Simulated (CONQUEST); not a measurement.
# C (Fd-3m) in CONQUEST: further runs

The runs below take C through single point, with PBE.

Everything below comes from runs of CONQUEST 1.3. Logs are shortened: lines on timing, memory, paths and dates and some standing lists are left out, and cuts for length are marked.

### Step 1. The undisturbed crystal

The structure is cubic, space group Fd-3m (No. 227). The conventional cell has a = 3.567 Å, b = 3.567 Å, c = 3.567 Å, α = 90.00°, β = 90.00°, γ = 90.00°. Around C (site symmetry -43m) lie 4 C at 1.54 Å.

This isn't the form of C at room conditions, which is graphite.

### Step 2. Single point, PBE (atoms moved at random, drawn with an rms of 0.05 Å)

The input, Conquest_input:

```
IO.Title C
IO.Coordinates coords.dat
IO.FractionalAtomicCoords T
IO.Iprint 2
IO.Iprint_init 1
General.NumberOfSpecies 1
General.PseudopotentialType hamann
AtomMove.TypeOfRun static
AtomMove.FullStress T
Grid.GridCutoff 120
DM.SolutionMethod diagon
Diag.MPMesh T
Diag.GammaCentred T
Diag.MPMeshX 8
Diag.MPMeshY 8
Diag.MPMeshZ 6
Diag.kT 0.00183747
minE.SCTolerance 1e-6
SC.MaxIters 100
IO.AtomChargeOutput T
%block ChemicalSpeciesLabel
1 12.010 C
%endblock
```

The input, coords.dat:

```
    4.7660140857     0.0000000000     0.0000000000
    0.0000000000     4.7660140857     0.0000000000
    0.0000000000     0.0000000000     6.7401617577
4
  0.0045825000   0.4973565000   0.2504195000 1 T T T
  0.5045825000   0.9973565000   0.7504195000 1 T T T
  0.4875410000   0.4953390000   0.9939420000 1 T T T
  0.9875410000   0.9953390000   0.4939420000 1 T T T
```

Potentials or basis: PseudoDojo NC PBE, DZP, grid cutoff 120 Ha.

The run is started by

```bash
Conquest
```

The log of the run:

```text
Simulation cell dimensions:     4.7660 a0 x     4.7660 a0 x     6.7402 a0

      Atomic coordinates (a0)
         Atom         X         Y         Z  Species
            1    0.0218    2.3704    1.6879        1
            2    2.4048    4.7534    5.0579        1
            3    2.3236    2.3608    6.6993        1
            4    4.7066    4.7438    3.3292        1

         Monkhorst-Pack mesh:   8 x   8 x   6 gamma-centred
        This calculation includes non-local pseudopotentials,
         with a maximum core radius of      6.24713685

    Job title: C
    Job to be run: static calculation

[... 5 lines left out ...]
      Using Fermi-Dirac smearing

    Integration grid size:     24 x   24 x   36

    Integration grid spacing:  0.199 a0 x 0.199 a0 x 0.187 a0

    Number of species:  1
    --------------------------------------------------------
    |   #  mass (au)  Charge (e)  SF Rad (a0)  NSF  Label  |
    --------------------------------------------------------
    |   1     12.010       4.000        6.553   13  C      |
    --------------------------------------------------------
          SCF tolerance:                 0.00000100
          SCF iterations:               100

    The functional used will be GGA PBE96

           radial cut-off to be used is taken to be max PAO cut-off radius for this species:    6.247137

           greatest ang. mom. for making density from PAOs:  2
    Minimum blocs/proc is      324. Maximum blocs/proc is      324
    set_atom_dens: In set_atomic_density, electrons :      16.000000000000
 matrix_size & matrix_size_padH =           52          52

    Screened ion int: energy:     -14.950599780721 Ha

    new_SC_potl: Starting.  Tolerance:  0.10000E-05

    PulayMixSC: Starting Pulay mixing, A_up =  0.500 A_dn =  0.500
    PulayMixSC: Spin non-polarised calculation.
          Harris-Foulkes Energy            :       -24.089528426220102 Ha
          (TS=0 as O(N) or entropic contribution is negligible)
          DFT Total Energy                 :       -24.045115821056072 Ha
          Total number of electrons        :        15.999999999999979
    PulayMixSC: Pulay iteration     1 residual:              0.10328E-01
          Harris-Foulkes Energy            :       -24.057636270125542 Ha
          (TS=0 as O(N) or entropic contribution is negligible)
          DFT Total Energy                 :       -24.052181744303255 Ha
          Total number of electrons        :        16.000002906247353
    PulayMixSC: Pulay iteration     2 residual:              0.43121E-02
          Harris-Foulkes Energy            :       -24.053204988576976 Ha
          (TS=0 as O(N) or entropic contribution is negligible)
          DFT Total Energy                 :       -24.053209634196129 Ha
          Total number of electrons        :        16.000003878694670
    PulayMixSC: Pulay iteration     3 residual:              0.43978E-03
          Harris-Foulkes Energy            :       -24.053212666982134 Ha
          (TS=0 as O(N) or entropic contribution is negligible)
          DFT Total Energy                 :       -24.053211616955082 Ha
          Total number of electrons        :        16.000003017779694
    PulayMixSC: Pulay iteration     4 residual:              0.45892E-04
          Harris-Foulkes Energy            :       -24.053211825946569 Ha
          (TS=0 as O(N) or entropic contribution is negligible)
          DFT Total Energy                 :       -24.053211804644143 Ha
          Total number of electrons        :        16.000002909601232
    PulayMixSC: Pulay iteration     5 residual:              0.65004E-05
          Harris-Foulkes Energy            :       -24.053211809254286 Ha
          (TS=0 as O(N) or entropic contribution is negligible)
          DFT Total Energy                 :       -24.053211808706450 Ha
          Total number of electrons        :        16.000002906402873
    PulayMixSC: Pulay iteration     6 residual:              0.76869E-06
    PulayMixSC: Reached SCF tolerance of  0.76869E-06 after      6 iterations
      | Number of electrons      =        16.000003
      |* band energy as 2Tr[K.H] =        -9.336054873785679 Ha
      |  screened ion-ion energy =       -14.950599780720866 Ha
      |  Ha correction           =        -0.626092017336087 Ha
      |  XC correction           =         0.859522477948646 Ha
      |* Harris-Foulkes energy   =       -24.053211809254286 Ha
      |* DFT total energy        =       -24.053211808706450 Ha
      |  estimated accuracy      =        -0.000000000547836 Ha

    force: Forces on atoms (Ha/a0)
    force:  Atom   X              Y              Z
    force:     1  -0.0301403590  -0.0041441402  -0.0152744927
    force:     2  -0.0301403590  -0.0041441402  -0.0152744927
    force:     3   0.0301372738   0.0041269702   0.0152810632
    force:     4   0.0301372738   0.0041269702   0.0152810632

    force: Maximum force :        0.03014036(Ha/a0) on atom         1 in x direction
    force: Force Residual:        0.03404206 Ha/a0
    force: Total stress:         -7.19720075     0.07990495     1.69233002 GPa
                             0.07990495    -8.92321207    -0.37479964
                             1.69233002    -0.37479964    -8.45633105
    force: Average pressure:      8.19224796 GPa

    force: Finished force
    get_E_and_F: Change in energy during last step of electronic optimisation:  0.16692E-07

    BIBLIOGRAPHY: Please consider citing the following references in the conquest.bib file

    CONQUEST:         Bowler2002pt, Miyazaki2004, Nakata2020
    Basis:            Bowler2019
    DM:               Bowler:2006xr
    Pseudopotentials: Hamann2013, Bowler2019
    XC functional:    Perdew1996
```

Run time: 52 s. Hardware: 1 thread of AMD EPYC 9R45 (Zen 5), shared host; peak memory 0.4 GiB.

Results:

| Item | Value |
| --- | --- |
| Free energy | -654.5212 eV |
| Pressure | 8.2 GPa |
| Largest force | 1.751 eV/Å |
| Band gap on the k mesh | 3.36 eV |

Forces in eV/Å, atoms in the order of the input:
```
C   -1.550 -0.213 -0.785
C   -1.550 -0.213 -0.785
C    1.550  0.212  0.786
C    1.550  0.212  0.786
```

Caveat: the basis of atomic orbitals isn't converged, which shifts pressures, moduli and gaps. A k mesh can miss the band edges.

### Step 3. Single point, PBE (atoms moved at random, drawn with an rms of 0.05 Å)

Conquest_input is that of step 2.

coords.dat is that of step 2.

Potentials or basis: PseudoDojo NC PBE, DZ, grid cutoff 120 Ha.

The run is started by

```bash
Conquest
```

Wall time 22 s (1 thread of AMD EPYC 9R45 (Zen 5), shared host); peak memory 0.24 GiB.

It converged, with:

```yaml
Free_energy: -653.6166 eV
Pressure: 14.1 GPa
Largest_force: 1.744 eV/Å
Band_gap_on_the_k_mesh: 4.25 eV
```

Forces on the atoms (eV/Å):
```
C   -1.543 -0.213 -0.782
C   -1.543 -0.213 -0.782
C    1.545  0.211  0.781
C    1.545  0.211  0.781
```

Caveat: the atomic basis is small; the basis of atomic orbitals isn't converged, which shifts pressures, moduli and gaps. A k mesh can miss the band edges.

### Step 4. Single point, PBE (atoms moved at random, drawn with an rms of 0.05 Å)

Conquest_input is that of step 3.

coords.dat is that of step 3.

Potentials or basis: PseudoDojo NC PBE, SZP, grid cutoff 120 Ha.

The run is started by

```bash
Conquest
```

It took 27 s on 1 thread of AMD EPYC 9R45 (Zen 5), shared host; peak memory 0.28 GiB.

Results (log left out):

```
Free energy            : -652.3874 eV
Pressure               : 19.1 GPa
Largest force          : 1.927 eV/Å
Band gap on the k mesh : 3.61 eV
```

Forces on the atoms (eV/Å):
```
C   -1.706 -0.237 -0.863
C   -1.706 -0.237 -0.863
C    1.705  0.234  0.863
C    1.705  0.234  0.863
```

Caveat: the atomic basis is small; the basis of atomic orbitals isn't converged, which shifts pressures, moduli and gaps.

### Step 5. Single point, PBE (atoms moved at random, drawn with an rms of 0.05 Å)

Conquest_input is that of step 4.

coords.dat is that of step 4.

Potentials or basis: PseudoDojo NC PBE, SZ, grid cutoff 120 Ha.

The run is started by

```bash
Conquest
```

Run time: 7.4 s. Hardware: 1 thread of AMD EPYC 9R45 (Zen 5), shared host; peak memory 0.13 GiB.

It converged, with:

```
Free energy            : -651.3484 eV
Pressure               : 24.0 GPa
Largest force          : 2.181 eV/Å
Band gap on the k mesh : 4.43 eV
```

Forces in eV/Å, atoms in the order of the input:
```
C   -1.931 -0.266 -0.979
C   -1.931 -0.266 -0.979
C    1.932  0.264  0.978
C    1.932  0.264  0.978
```

Caveat: the atomic basis is small; the basis of atomic orbitals isn't converged, which shifts pressures, moduli and gaps. A k mesh can miss the band edges.

### Step 6. The reference run

An earlier run on the cell as given: functional PBE; potentials or basis PseudoDojo NC PBE, DZP, grid cutoff 120 Ha; k mesh 10 × 10 × 8; occupations fermi-dirac, width 0.05 eV; no spin polarisation.

- Pressure: 7.7 GPa
- Band gap on the k mesh: 4.28 eV

### Step 7. The runs side by side

```csv
potentials or basis,cell,k mesh,gap on the mesh (eV),pressure (GPa),largest force (eV/Å)
"PseudoDojo NC PBE, DZP, grid cutoff 120 Ha","atoms moved at random, drawn with an rms of 0.05 Å",8 × 8 × 6,3.36,8.2,1.75
"PseudoDojo NC PBE, DZ, grid cutoff 120 Ha","atoms moved at random, drawn with an rms of 0.05 Å",8 × 8 × 6,4.25,14.1,1.74
"PseudoDojo NC PBE, SZP, grid cutoff 120 Ha","atoms moved at random, drawn with an rms of 0.05 Å",8 × 8 × 6,3.61,19.1,1.93
"PseudoDojo NC PBE, SZ, grid cutoff 120 Ha","atoms moved at random, drawn with an rms of 0.05 Å",8 × 8 × 6,4.43,24.0,2.18
"PseudoDojo NC PBE, DZP, grid cutoff 120 Ha",as given,10 × 10 × 8,4.28,7.7,-
```

Alike in all rows: task single point; level PBE; no spin polarisation; smearing fermi-dirac 0.05 eV.

Caveats: the basis of atomic orbitals isn't converged, which shifts pressures, moduli and gaps; the atomic basis is small (some runs); the box holds several primitive cells, so bands are folded and the points are those of the box's own zone (some runs); the run breaks the cell's symmetry a little (some runs).

Absolute energies hang on the potentials; compare differences alone.
